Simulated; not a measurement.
All cells below were computed with PBE (plane-wave PAW, no spin polarisation, atoms fixed as given).

Question: Rank them by band gap on the k mesh, smallest first (a metal counts as zero).
A.
TiPbO3 (420 eV, 6×6×6 mesh on the cell that ran, as a rule the primitive one, fermi-dirac 0.0566 eV)
```
Pb Ti O
1.0
     4.02808    0.00000    0.00000
     0.00000    4.02808    0.00000
     0.00000    0.00000    4.02808
Pb Ti O
1 1 3
Direct
  0.00000 0.00000 0.00000
  0.50000 0.50000 0.50000
  0.00000 0.50000 0.50000
  0.50000 0.00000 0.50000
  0.50000 0.50000 0.00000
```
B.
ScCuS2 (420 eV, 8×8×4 mesh on the cell that ran, as a rule the primitive one, fermi-dirac 0.1 eV)
```cif
data_structure
_symmetry_space_group_name_H-M 'P3m1'
_symmetry_Int_Tables_number 156
_cell_length_a 3.7568
_cell_length_b 3.7568
_cell_length_c 6.1363
_cell_angle_alpha 90.000
_cell_angle_beta 90.000
_cell_angle_gamma 120.000
_cell_volume 75.00
loop_
_atom_site_label
_atom_site_type_symbol
_atom_site_symmetry_multiplicity
_atom_site_Wyckoff_symbol
_atom_site_fract_x
_atom_site_fract_y
_atom_site_fract_z
_atom_site_occupancy
S1 S 1 c 0.66667 0.33333 0.77600 1
S2 S 1 b 0.33333 0.66667 0.25420 1
Cu1 Cu 1 c 0.66667 0.33333 0.41260 1
Sc1 Sc 1 a 0.00000 0.00000 0.00000 1
```
C.
Cd (420 eV, 9×9×5 mesh on the cell that ran, as a rule the primitive one, gaussian 0.0259 eV)
Space group P6_3/mmc (No. 194). a = 3.298 Å, b = 3.298 Å, c = 5.138 Å, α = 90.00°, β = 90.00°, γ = 120.00°
```csv
atom,site,symmetry,x,y,z
Cd,2c,-6m2,0.3333,0.6667,0.2500
```

Answer: C (metal), B (0.89 eV), A (1.69 eV).

Origins: ScCuS2, a database entry at a rescaled volume; Cd, a known structure type with other elements, at an estimated volume; TiPbO3, a database entry at a rescaled volume. Caveats for one or more cells: no spin-orbit coupling, which can shift this gap by tenths of an eV.

Time and hardware: 3 timed runs behind this (inputs of 2 to 5 atoms) took 8.4 to 51 s of wall time each, on one thread (processor not recorded). The program was a development build.
